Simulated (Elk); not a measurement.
## Moving the volume of the cell in Au

```xyz
1
Lattice="0.0000 2.0350 2.0350 2.0350 0.0000 2.0350 2.0350 2.0350 0.0000" Properties=species:S:1:pos:R:3 pbc="T T T"
Au    0.0000    0.0000    0.0000
```

Kept alike: task band structure; functional PBEsol; k mesh 11 × 11 × 11; occupations fermi-dirac, width 0.05 eV; no spin polarisation. Program: Elk, all-electron APW+lo. The mesh is that of the run's cell of 1 atom. No spin-orbit coupling.

| volume of cell, f (times the cell shown) | free energy over the lowest row (meV/atom) |
| --- | --- |
| 0.85 | 326.08 |
| 0.9 | 131.83 |
| 0.95 | 30.68 |
| 1 | 0.00 |
| 1.05 | 17.72 |
| 1.1 | 68.86 |

The cell shown is the unstrained one; x, y and z are its Cartesian axes; atoms keep their fractions. For a metal such a mesh leaves the last digits unconverged.

The free energy is lowest at 1, and 326.08 meV an atom higher at 0.85.

Cost: 6 timed runs behind this (PBEsol band structure) needed 16 to 19 s of wall time each (median 17 s), on 2 threads of Intel Xeon Platinum 8375C (Ice Lake). Launch command: `OMP_NUM_THREADS=2 elk`. The hosts were shared with other jobs.
